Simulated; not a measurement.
TePt, 4 atoms in the cell. Symmetry: R-3m, No. 166, trigonal system. The conventional cell has a = 3.963 Å, b = 3.963 Å, c = 19.983 Å, α = 90.00°, β = 90.00°, γ = 120.00°. Pt (site symmetry 3m) is surrounded by 3 Te at 2.59 Å and 3 Pt at 2.72 Å. Around Te (site symmetry 3m) lie 3 Pt at 2.59 Å. 

```yaml
Program: an electronic-structure code
Task: single point
Functional: PBE
Potentials_or_basis: built-in PAW
Cutoff: "420 eV (not typed: the program's choice for these potentials)"
k_mesh: 8 × 8 × 8
Occupations: fermi-dirac, width 0.05 eV
Spin: no spin polarisation
```

Potentials or basis: built-in PAW.

The run is started by

```sh
$ dft run input.yaml --threads 2 --pin off --max-ram 5120MiB --backend cpu --events-out ev --progress --plain --runs-dir out
```

Hardware: 2 threads of Arm Neoverse V1 (shared host).

Problem. How long does it take, and how much memory?

Solution. It took 8.7 s on 2 threads of Arm Neoverse V1 (shared host), peak memory 0.47 GiB. Counts: scf iterations 6, plane waves 1775, k points 65, bands 41.
